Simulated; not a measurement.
A relaxation computed with an electronic-structure code, from input to last step.

```yaml
crystal:
  lattice:
    - [3.4169109431, 0.0, 0.0]
    - [0.0, 3.4169109431, 0.0]
    - [0.0, 0.0, 3.6745209827]
  atoms:
    - { symbol: Ni, position: [0.5, 0.0, 0.5] }
    - { symbol: Ni, position: [0.0, 0.5, 0.5] }
    - { symbol: Ni, position: [0.5, 0.5, 0.0] }
    - { symbol: Ge, position: [0.0, 0.0, 0.0] }
basis:
  ecutwfc: 420
kpoints:
  mp_grid: { grid: [14, 14, 14] }
hamiltonian:
  xc: pbe
scf:
  occupations: { method: gaussian, width: 0.1 }
output:
  forces: true
  stress: true
  eigenvalues: true
relax:
  adjacent_minimum: "off"
  f_tol: 0.008
  max_steps: 40
  cell: { stress_tol: 0.015, fix: [a, b, gamma] }
```

```bash
dft run input.yaml --threads 1 --pin off --max-ram 2560MiB --backend cpu --events-out ev --progress --plain --runs-dir out
```

Method: DFT PBE, scalar-relativistic, plane waves, PAW.

Of 5 frames 4 are shown, positions in Å and forces in eV/Å; the SCF threshold varies from step to step. Steps run on the plane waves of an earlier cell, with a Pulay correction in the pressure. The basis is chosen afresh for the last frame, the zero of the energies, and at times for earlier ones too; energy and pressure step there, also at an unchanged geometry. Spin polarisation was left out; whether the Ni atoms would carry moments isn't shown by this run.

```xyz
4
Lattice="3.4169 0.0000 0.0000 0.0000 3.4169 0.0000 0.0000 0.0000 3.6745" Properties=species:S:1:pos:R:3:forces:R:3 pbc="T T T" step=1 free_energy_over_end_meV_per_atom=3.76 pressure_GPa=15.18
Ni    1.7085    0.0000    1.8373    0.0000    0.0000    0.0000
Ni    0.0000    1.7085    1.8373    0.0000    0.0000    0.0000
Ni    1.7085    1.7085    0.0000    0.0000    0.0000    0.0000
Ge    0.0000    0.0000    0.0000    0.0000    0.0000    0.0000
4
Lattice="3.4169 0.0000 0.0000 0.0000 3.4169 0.0000 0.0000 0.0000 3.7068" Properties=species:S:1:pos:R:3:forces:R:3 pbc="T T T" step=2 free_energy_over_end_meV_per_atom=1.04 pressure_GPa=13.11
Ni    1.7085    0.0000    1.8534    0.0000    0.0000    0.0000
Ni    0.0000    1.7085    1.8534    0.0000    0.0000    0.0000
Ni    1.7085    1.7085    0.0000    0.0000    0.0000    0.0000
Ge    0.0000    0.0000    0.0000    0.0000    0.0000    0.0000
4
Lattice="3.4169 0.0000 0.0000 0.0000 3.4169 0.0000 0.0000 0.0000 3.7402" Properties=species:S:1:pos:R:3:forces:R:3 pbc="T T T" step=3 free_energy_over_end_meV_per_atom=0.08 pressure_GPa=11.09
Ni    1.7085    0.0000    1.8701    0.0000    0.0000    0.0000
Ni    0.0000    1.7085    1.8701    0.0000    0.0000    0.0000
Ni    1.7085    1.7085    0.0000    0.0000    0.0000    0.0000
Ge    0.0000    0.0000    0.0000    0.0000    0.0000    0.0000
4
Lattice="3.4169 0.0000 0.0000 0.0000 3.4169 0.0000 0.0000 0.0000 3.7420" Properties=species:S:1:pos:R:3:forces:R:3 pbc="T T T" step=5 free_energy_over_end_meV_per_atom=0.00 pressure_GPa=10.98
Ni    1.7085    0.0000    1.8710    0.0000    0.0000    0.0000
Ni    0.0000    1.7085    1.8710    0.0000    0.0000    0.0000
Ni    1.7085    1.7085    0.0000    0.0000    0.0000    0.0000
Ge    0.0000    0.0000    0.0000    0.0000    0.0000    0.0000
```

It took 3 min on 1 thread of AMD EPYC 7R43 64-Core Processor (Zen 3), with other jobs on the host, peak memory 0.69 GiB.